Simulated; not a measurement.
BaTiO3 with arsenic replacing Ti: Gradients around a point defect

Defect: arsenic replacing Ti, cell charge +1, 20 atoms; a supercell of BaTiO3 (cubic perovskite type, Pm-3m) built from a measured structure from the Crystallography Open Database (COD), with all atoms left at the host's positions.

Space group Im-3m (No. 229); a = 8.0120 Å.

```csv
site,Wyckoff,site symmetry,x,y,z
Ba,8c,.-3m,0.2500,0.2500,0.2500
As,2a,m-3m,0.0000,0.0000,0.0000
Ti,6b,4/mm.m,0.0000,0.0000,0.5000
O9,12e,4m.m,0.2500,0.0000,0.0000
O10,12d,-4m.2,0.2500,0.0000,0.5000
```

One atom of each set is listed; the run and its k-mesh use a cell of 20 atoms with edges of 6.94, 6.94, 6.94 Å.

Method: Kohn–Sham DFT, PBE, plane waves and PAW, scalar-relativistic, 420 eV cutoff, Γ-centred 3×3×3 k-points, Fermi–Dirac smearing 0.01 eV, cell charge +1.

C_Q = eQV_zz/h, which is 24.18 MHz for Q = 1 b and V_zz = 10²¹ V/m²; η = (V_xx − V_yy)/V_zz.

Moments used: Q(75As) = 311.0 mb; Q(17O) = -25.58 mb; Q(137Ba) = 236.0 mb; Q(47Ti) = 302.0 mb.

The last gradient column comes from a run on the pure host: its own cell of 5 atoms at the same lattice, PBE, 8×8×8 k-points, atoms as given. Small differences can come from the two k-meshes.

Problem. List the sites by distance from the defect with their parameters.

Solution. The run is not spin-polarised.

```
site  atoms alike  distance (Å)  V_zz (10²¹ V/m²)     η  C_Q (MHz)  V_zz (η) in the pure host
  As            1          0.00              0.00     –          0                    Ti 0.00
  O9            6          2.00             13.71  0.00      -8.48                2.60 (0.00)
  Ba            4          3.47              1.49  0.00       8.52                       0.00
  Ti            3          4.01              4.05  0.00       29.5                       0.00
 O10            6          4.48              2.51  0.00      -1.55                2.60 (0.00)
```

Against the pure host, among the host's own atoms, the gradient tensor moves most on O9 at 2.00 Å, by 11.11 along its most changed direction (V_zz from 2.60 to 13.71); on O10, the farthest listed (4.48 Å), it moves by 0.09.

The impurity has 6 O at 2.00 Å.

The defect repeats with the cell of 20 atoms, so it feels its images. Ba, Ti and O10 lie about as near to a second image as to the first, so V_zz and η there (zeros too) aren't those beside a lone defect. This high-symmetry form of BaTiO3 is unstable when cold, to polar off-centring of Ti. The symmetry of the cell holds that distortion back, wholly or in part, and it would change the field gradients, the more the larger the distortion. A uniform background compensates the cell's charge. Without spin–orbit coupling (the program notes it for Ba) the gradients can shift by some per cent, and by up to a factor of two as the program warns. The neighbours have not yet relaxed around the defect (largest force 1.7 eV/Å), and relaxing can change the values around it severalfold.

The run took 14 s of wall time (14 s of CPU time) and 0.78 GiB at its peak, on 1 thread of Intel Xeon Platinum 8488C (Sapphire Rapids) (x86_64; 16 cores open to the job, memory cap 3.0 GiB, no GPU), a shared host with a load of 0.6 a core.
